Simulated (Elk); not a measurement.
## Band structure of Zn

```
CELL_PARAMETERS angstrom
-1.56904 1.56904 1.56904
1.56904 -1.56904 1.56904
1.56904 1.56904 -1.56904
ATOMIC_POSITIONS crystal
Zn 0.00000 0.00000 0.00000
```

The cell is the one relaxed in the Materials Project (mp-2647117), not relaxed further here; entries there can be hypothetical.

Computed with DFT, PBE, all-electron APW+lo, Dirac cores, scalar-relativistic bands in Elk 11.2.3 with local patches.

The runs use a Γ-centred 13×13×13 k mesh, Fermi–Dirac smearing of 0.0816 eV, R·Kmax = 8 on the mean sphere radius, lmax = 10, no spin polarisation; no run of a second program bears this one out, and levels, gaps and moments can depend on Elk's basis and start.

Points in fractions of the reciprocal vectors of this cell: Γ (0, 0, 0), H (0.5, -0.5, 0.5), N (0, 0, 0.5), P (0.25, 0.25, 0.25). The path joins them by straight lines in the order Γ–H–N–Γ–P–H–P–N; legs that retrace an earlier one aren't tabulated. Energies are in eV from the Fermi level.

Is there a gap?

none: bands cross the Fermi level, a metal.

List the levels between -5 and 5 eV at the symmetry points.


Γ: none in this range
H: 4.13 (×3)
N: -2.68, -1.02
P: 1.84, 2.25 (×3)

The Elk run behind this took 15 s of wall time on one thread of Intel Xeon 6975P-C (Granite Rapids). Launch command: `OMP_NUM_THREADS=1 elk`. The host was shared with other jobs, which can slow a run.
